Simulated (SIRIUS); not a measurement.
PtS:

```xyz
4
Lattice="3.4945 0.0000 0.0000 0.0000 3.4945 0.0000 0.0000 0.0000 6.1163" Properties=species:S:1:pos:R:3 pbc="T T T"
Pt    0.0000    1.7472    0.0000
Pt    1.7472    0.0000    3.0581
S     0.0000    0.0000    1.5291
S     0.0000    0.0000    4.5872
```

The cell comes from a database or a generator and needn't be the stable form of this composition.

Base run:

| Quantity | Value |
| --- | --- |
| Program | SIRIUS 7.12.0 |
| Functional | LDA |
| Potentials or basis | all-electron FP-LAPW |
| Cutoff | 216 eV |
| Basis | apw+lo standard |
| k mesh | 5 × 5 × 3 |
| Occupations | fermi-dirac, width 0.05 eV |
| Spin | no spin polarisation |

Its results: band gap on the k mesh 0.89 eV, direct.

Q: The run is repeated on the same cell with these changes: functional from LDA to RPBE. What comes out?

A: Band gap on the k mesh 0.98 eV, direct.

Caveats: spin-orbit coupling is left out, which moves the levels of the heavy elements; an odd mesh through Γ misses points on the zone boundary, where band edges often lie.

Wall-clock times with 4 atoms in the input: LDA single point, 2.8 min; RPBE single point, 3.1 min. They ran on one thread of Arm Neoverse V1. This isn't a like-for-like benchmark. The hosts were shared with other jobs, which can slow a run.
